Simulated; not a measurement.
# GaN: clamped-ion strain scan

These are results of an electronic-structure code, DFT r2SCAN, scalar-relativistic, plane waves, PAW, not measurements. Settings: plane waves to 500 eV, k-mesh 12×12×6 (Γ-centred), Gaussian smearing 0.05 eV. No spin polarisation. Energies are free energies at this smearing, counted from the undisturbed cell; pressure is positive in compression.

Zero of the scan (relaxed at this level):

```
Ga N
1.0
     3.18310    0.00000    0.00000
    -1.59155    2.75664    0.00000
     0.00000    0.00000    5.18360
Ga N
2 2
Direct
  0.33333 0.66667 0.99911
  0.66667 0.33333 0.49911
  0.33333 0.66667 0.37589
  0.66667 0.33333 0.87589
```

The cell is strained by ε times the Voigt pattern (0, 0, 0, 0, 0, 1) (xx, yy, zz, yz, xz, xy; engineering shear) with fractional coordinates fixed.

```tsv
ε	ΔE (meV/atom)	stress summed along the pattern (GPa, tension positive)	pressure (GPa)	gap on the mesh (eV)
-0.1000	57.1	-16.06	1.7	2.04
-0.0500	14.2	?	?	2.22
0.0000	0.0	0.00	0.0	2.35
0.0750	32.0	12.03	1.0	2.14
```

(1) Give the withheld values.

Answers

(1) stress summed along the pattern (GPa, tension positive) at ε = -0.0500: -8.01; pressure (GPa) at ε = -0.0500: 0.4.

Time and hardware: 4 of the runs behind this (r2SCAN single point; inputs of 4 atoms) took 21 to 91 s of wall time each, on 1 to 2 threads of Arm Neoverse V2 or Intel Xeon at 2.5 GHz (Skylake/Cascade Lake). The hosts were shared with other jobs. The program was a development build.
